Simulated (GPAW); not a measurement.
# HfTe2 (P-3m1) in GPAW: convergence with k mesh

Aim: find how far k mesh must go before the results for HfTe2 settle, at PBE. This setting moves, with any that are tied to it; all else stays.

Program: GPAW 26.7.0. These are calculated values, not measurements. Logs are shortened: lines on timing, memory, paths and dates and some standing lists are left out, and cuts for length are marked. The log counts tension as positive stress, the text compression.

## 1. The structure

Symmetry: P-3m1, No. 164, trigonal system. Conventional cell: a = 3.992 Å, b = 3.992 Å, c = 7.032 Å, α = 90.00°, β = 90.00°, γ = 120.00°. Around Hf (site symmetry -3m) lie 6 Te at 2.89 Å. Around Te (site symmetry 3m) lie 3 Hf at 2.89 Å.

The cell is a database's computed one.

## 2. With k mesh 2 × 2 × 1

The input, run.py:

```python
from ase import Atoms
from ase.dft.bandgap import bandgap
from ase.io import write
from ase.units import GPa
from gpaw import GPAW, PW

atoms = Atoms(['Hf', 'Te', 'Te'],
              cell=[[3.9924001523, 0.0, 0.0],
                    [-1.9962000762, 3.457519954, 0.0],
                    [0.0, 0.0, 7.03236271]],
              scaled_positions=[[0.0, 0.0, 0.0],
                                [0.6666666667, 0.3333333333, 0.75269935],
                                [0.3333333333, 0.6666666667, 0.24730065]],
              pbc=True)

calc = GPAW(mode=PW(600),
            xc='PBE',
            kpts={'size': (2, 2, 1), 'gamma': True},
            occupations={'name': 'fermi-dirac', 'width': 0.05},
            nbands=24,
            convergence={'density': 1e-05, 'energy': 1e-05},
            maxiter=100,
            txt='gpaw.txt')
atoms.calc = calc
energy = atoms.get_potential_energy()
forces = atoms.get_forces()
stress = atoms.get_stress()
calc.write('gs.gpw')
write('result.traj', atoms)
print(f'Energy: {energy:.6f} eV')
print('Forces (eV/A):')
print(forces.round(4))
print('Stress (GPa):', (stress / GPa).round(3))
print('Fermi level:', round(calc.get_fermi_level(), 4), 'eV')
print(f'Gap: {bandgap(calc)[0]:.4f} eV, direct: {bandgap(calc, direct=True)[0]:.4f} eV')
```

Potentials or basis: GPAW PAW data sets (gpaw-data 1.2.1), pw.

The run is started by

```console
$ OMP_NUM_THREADS=1 python run.py
```

gpaw.txt:

```text
__  _  _
 | _ |_)|_||  |
 |__||  | ||/\| - 26.7.0

Input parameters:
  mode=PW(ecut=600.0),
  convergence={'density': 1e-05, 'energy': 1e-05},
  kpts=MonkhorstPack(size=(2, 2, 1), gamma=True),
  maxiter=100,
  nbands=24,
  occupations=Occupations(name='fermi-dirac', width=0.05),
  xc=XC(name='PBE')

Diagonalizing LCAO Hamiltonian
Converting LCAO to pw mode

             Te

         Te

       Hf

Atoms  # Å, Bohr magnetons
|   | symbol |         x |        y |        z |    initial magnetic moments |
|---|--------|-----------|----------|----------|-----------------------------|
| 0 |     Hf |  0.000000 | 0.000000 | 0.000000 | ( 0.0000,  0.0000,  0.0000) |
| 1 |     Te |  1.996200 | 1.152507 | 5.293255 | ( 0.0000,  0.0000,  0.0000) |
| 2 |     Te | -0.000000 | 2.305013 | 1.739108 | ( 0.0000,  0.0000,  0.0000) |

Unit cell  # Å
| periodic |         x |        y |        z |  lengths |     angles |
|----------|-----------|----------|----------|----------|------------|
|      yes |  3.992400 | 0.000000 | 0.000000 | 3.992400 |  90.000000 |
|      yes | -1.996200 | 3.457520 | 0.000000 | 3.992400 |  90.000000 |
|      yes |  0.000000 | 0.000000 | 7.032363 | 7.032363 | 120.000000 |

Number of symmetries: 12
Symmetry operations  # r_c * U_cc + t_c -> r_c
|    | kind |            matrix            |
|----|------|------------------------------|
|  0 |  σ   |  1, 1, 0,  0,-1, 0,  0, 0, 1 |
|  1 |  S6  |  1, 1, 0, -1, 0, 0,  0, 0,-1 |
|  2 |  E   |  1, 0, 0,  0, 1, 0,  0, 0, 1 |
|  3 |  C2  |  1, 0, 0, -1,-1, 0,  0, 0,-1 |
|  4 |  C2  |  0, 1, 0,  1, 0, 0,  0, 0,-1 |
|  5 |  C3  |  0, 1, 0, -1,-1, 0,  0, 0, 1 |
|  6 |  S6  |  0,-1, 0,  1, 1, 0,  0, 0,-1 |
|  7 |  σ   |  0,-1, 0, -1, 0, 0,  0, 0, 1 |
|  8 |  σ   | -1, 0, 0,  1, 1, 0,  0, 0, 1 |
|  9 |  i   | -1, 0, 0,  0,-1, 0,  0, 0,-1 |
| 10 |  C3  | -1,-1, 0,  1, 0, 0,  0, 0, 1 |
| 11 |  C2  | -1,-1, 0,  0, 1, 0,  0, 0,-1 |

BZ-sampling:
  Number of BZ points: 4
  Number of IBZ points: 2

  Monkhorst-Pack size: [2, 2, 1]
  Monkhorst-Pack shift: [0.25, 0.25, 0.0]

K-points  # in reciprocal-cell coordinates
|   |                                coordinates |     weight |
[... 81 lines left out ...]
  Converge bands: occupied
  niter=2

density mixing:
  MSR1-Mixer
  Pratt-step length: 0.05
  Maximum mixing coefficient: 0.75
  Old densities: 10
  SVD Regularization: 0.005
  Good broyden scale: 1.0
  Trust region scale: 1.0
  Backstep threshold: 4.0
  History deletion threshold: 6.0
  Fourier metric: weight=20.0, sigma=0.015

occupation numbers:
  Fermi-Dirac:
    width: 0.0500  # eV

poisson solver:
  ecut: 4800.0  # eV

xc functional:
  name: PBE with 2 nearest neighbor stencil

convergence criteria:
[... 6 lines left out ...]
|iter     | |      energy | eigst |  dens |
|---------|-|-------------|-------|-------|
|iter:   1| |  -15.176157 | -0.23 |       |
|iter:   2| |  -15.059609 | -2.24 | -1.06 |
|iter:   3| |  -14.891823 | -1.99 | -1.13 |
|iter:   4| |  -14.899716 | -3.00 | -1.50 |
|iter:   5| |  -14.910658 | -2.94 | -1.73 |
|iter:   6| |  -14.902535 | -3.94 | -2.05 |
|iter:   7| |  -14.902687 | -5.06 | -2.75 |
|iter:   8| |  -14.902758c| -6.43 | -3.39 |
|iter:   9| |  -14.902760c| -7.72c| -4.20 |
|iter:  10| |  -14.902761c| -7.96c| -4.79 |
|iter:  11| |  -14.902761c| -8.69c| -5.87c|

Converged in 11 steps
Energy contributions relative to reference atoms: (reference = -779467.482143)

Energy contributions:
  Kinetic:          25.581552
  Coulomb:         -25.060417
  Zero:             -0.133839
  External:          0.000000
  Xc:              -15.249527
  Entropy:          -0.081060
  Spinorbit:         0.000000
  ----------------------------
  Free energy:     -14.943291
  Extrapolated:    -14.902761

dipole moment: (-7.232910, -12.527768, -25.480636)  # |e|*Ang

Fermi level: 5.948
Eigenvalues  # (at kpt = [0.000, 0.000, 0.000])
| band index |      eig [eV] | occ [0-2] |
|------------|---------------|-----------|
|          0 |       -56.843 |     2.000 |
|        ... |               |           |
|          2 |       -25.638 |     2.000 |
|          3 |       -25.638 |     2.000 |
|          4 |        -6.294 |     2.000 |
|          5 |        -5.040 |     2.000 |
|          6 |         0.899 |     2.000 |
|          7 |         3.607 |     2.000 |
[... 8 lines left out ...]
|         16 |         9.803 |     0.000 |
|         17 |         9.944 |     0.000 |
|        ... |               |           |
|         23 |        16.606 |     0.000 |

No gap
No difference between direct/indirect transitions

Forces  # eV/Ang
|        x |        y |        z |
|----------|----------|----------|
|  0.00000 | -0.00000 |  0.00000 |  # Hf   0
|  0.00000 | -0.00000 | -0.41199 |  # Te   1
| -0.00000 |  0.00000 |  0.41199 |  # Te   2

Stress tensor  # eV/Ang^3
|         x |         y |         z |
|-----------|-----------|-----------|
| -0.013614 | -0.000000 |  0.000000 |
| -0.000000 | -0.013614 |  0.000000 |
|  0.000000 |  0.000000 | -0.005011 |

# Writing to gs.gpw (mode='')
```

stdout:

```text
Energy: -14.902761 eV
Forces (eV/A):
[[ 0.    -0.     0.   ]
 [ 0.    -0.    -0.412]
 [-0.     0.     0.412]]
Stress (GPa): [-2.181 -2.181 -0.803  0.     0.    -0.   ]
Fermi level: 5.9482 eV
Gap: 0.0000 eV, direct: 0.0000 eV
```

Wall time 5.8 s (1 thread of Arm Neoverse V1, shared host); peak memory 0.16 GiB.

Results:

- Free energy: -14.9433 eV
- Pressure: 1.7 GPa
- Largest force: 0.412 eV/Å
- Band gap on the k mesh: none (metal or under the smearing width)

## 3. With k mesh 3 × 3 × 2

run.py, as its differences from that of step 2:

```diff
@@ -17,3 +17,3 @@
             xc='PBE',
-            kpts={'size': (2, 2, 1), 'gamma': True},
+            kpts={'size': (3, 3, 2), 'gamma': True},
             occupations={'name': 'fermi-dirac', 'width': 0.05},
```

Potentials or basis: GPAW PAW data sets (gpaw-data 1.2.1), pw.

The run is started by

```console
$ OMP_NUM_THREADS=1 python run.py
```

It took 11 s on 1 thread of Arm Neoverse V1, shared host; peak memory 0.17 GiB.

What came out:

```yaml
Free_energy: -16.0474 eV
Pressure: 0.9 GPa
Largest_force: 0.177 eV/Å
Band_gap_on_the_k_mesh: none (metal or under the smearing width)
```

## 4. With k mesh 4 × 4 × 2

run.py, as its differences from that of step 3:

```diff
@@ -17,3 +17,3 @@
             xc='PBE',
-            kpts={'size': (3, 3, 2), 'gamma': True},
+            kpts={'size': (4, 4, 2), 'gamma': True},
             occupations={'name': 'fermi-dirac', 'width': 0.05},
```

The run is started by

```console
$ OMP_NUM_THREADS=1 python run.py
```

It took 13 s on 1 thread of Arm Neoverse V1, shared host; peak memory 0.17 GiB.

Results (log left out):

* Free energy: -16.2980 eV
* Pressure: 0.4 GPa
* Largest force: 0.278 eV/Å
* Band gap on the k mesh: none (metal or under the smearing width)

## 5. With k mesh 5 × 5 × 3

run.py, as its differences from that of step 4:

```diff
@@ -17,3 +17,3 @@
             xc='PBE',
-            kpts={'size': (4, 4, 2), 'gamma': True},
+            kpts={'size': (5, 5, 3), 'gamma': True},
             occupations={'name': 'fermi-dirac', 'width': 0.05},
```

The run is started by

```console
$ OMP_NUM_THREADS=1 python run.py
```

Run time: 18 s. Hardware: 1 thread of Arm Neoverse V1, shared host; peak memory 0.18 GiB.

Results (log left out):

* Free energy: -16.3740 eV
* Pressure: 0.4 GPa
* Largest force: 0.239 eV/Å
* Band gap on the k mesh: none (metal or under the smearing width)

## 6. With k mesh 6 × 6 × 3

run.py, as its differences from that of step 5:

```diff
@@ -17,3 +17,3 @@
             xc='PBE',
-            kpts={'size': (5, 5, 3), 'gamma': True},
+            kpts={'size': (6, 6, 3), 'gamma': True},
             occupations={'name': 'fermi-dirac', 'width': 0.05},
```

Potentials or basis: GPAW PAW data sets (gpaw-data 1.2.1), pw.

The run is started by

```console
$ OMP_NUM_THREADS=1 python run.py
```

It took 25 s on 1 thread of Arm Neoverse V1, shared host; peak memory 0.19 GiB.

It converged, with:

- Free energy: -16.4018 eV
- Pressure: 0.5 GPa
- Largest force: 0.219 eV/Å
- Band gap on the k mesh: none (metal or under the smearing width)

## 7. With k mesh 7 × 7 × 4

run.py, as its differences from that of step 6:

```diff
@@ -17,3 +17,3 @@
             xc='PBE',
-            kpts={'size': (6, 6, 3), 'gamma': True},
+            kpts={'size': (7, 7, 4), 'gamma': True},
             occupations={'name': 'fermi-dirac', 'width': 0.05},
```

The run is started by

```console
$ OMP_NUM_THREADS=1 python run.py
```

It took 39 s on 1 thread of Arm Neoverse V1, shared host; peak memory 0.21 GiB.

It converged, with:

```
Free energy            : -16.4169 eV
Pressure               : 0.5 GPa
Largest force          : 0.211 eV/Å
Band gap on the k mesh : none (metal or under the smearing width)
```

## 8. With k mesh 8 × 8 × 4

run.py, as its differences from that of step 7:

```diff
@@ -17,3 +17,3 @@
             xc='PBE',
-            kpts={'size': (7, 7, 4), 'gamma': True},
+            kpts={'size': (8, 8, 4), 'gamma': True},
             occupations={'name': 'fermi-dirac', 'width': 0.05},
```

The run is started by

```console
$ OMP_NUM_THREADS=1 python run.py
```

Wall time 48 s (1 thread of Arm Neoverse V1, shared host); peak memory 0.23 GiB.

It converged, with:

* Free energy: -16.4217 eV
* Pressure: 0.5 GPa
* Largest force: 0.203 eV/Å
* Band gap on the k mesh: none (metal or under the smearing width)

## 9. With k mesh 10 × 10 × 5

run.py, as its differences from that of step 8:

```diff
@@ -17,3 +17,3 @@
             xc='PBE',
-            kpts={'size': (8, 8, 4), 'gamma': True},
+            kpts={'size': (10, 10, 5), 'gamma': True},
             occupations={'name': 'fermi-dirac', 'width': 0.05},
```

Potentials or basis: GPAW PAW data sets (gpaw-data 1.2.1), pw.

The run is started by

```console
$ OMP_NUM_THREADS=1 python run.py
```

Wall time 78 s (1 thread of Arm Neoverse V1, shared host); peak memory 0.27 GiB.

Results (log left out):

```yaml
Free_energy: -16.4240 eV
Pressure: 0.6 GPa
Largest_force: 0.196 eV/Å
Band_gap_on_the_k_mesh: none (metal or under the smearing width)
```

## 10. Result

```csv
k mesh,"energy less the tightest run, at zero smearing (meV/atom)",pressure (GPa),largest force (eV/Å),SCF cycles,CPU time (s),peak memory (GiB)
2 × 2 × 1,506.31,1.72,0.412,11,5.8,0.16
3 × 3 × 2,131.74,0.87,0.177,10,11,0.17
4 × 4 × 2,43.14,0.41,0.278,10,13,0.17
5 × 5 × 3,17.84,0.40,0.239,10,18,0.18
6 × 6 × 3,8.22,0.48,0.219,10,25,0.19
7 × 7 × 4,2.71,0.49,0.211,10,39,0.21
8 × 8 × 4,1.00,0.52,0.203,10,48,0.23
10 × 10 × 5,0.00,0.56,0.196,10,78,0.27
```

Against the tightest run, the energy stays within 1 meV/atom from 8 × 8 × 4 on; the pressure stays within 0.1 GPa from 6 × 6 × 3 on. Not settled before the last step: the largest force (to 0.005 eV/Å). Meshes of other sizes hit other points, so gaps and Fermi surfaces needn't settle smoothly. The tightest run that finished is the yardstick and may itself not be fully converged.

Caveats: this functional lacks dispersion, which binds the layers, so the pressure and a relaxed spacing across them are unreliable.
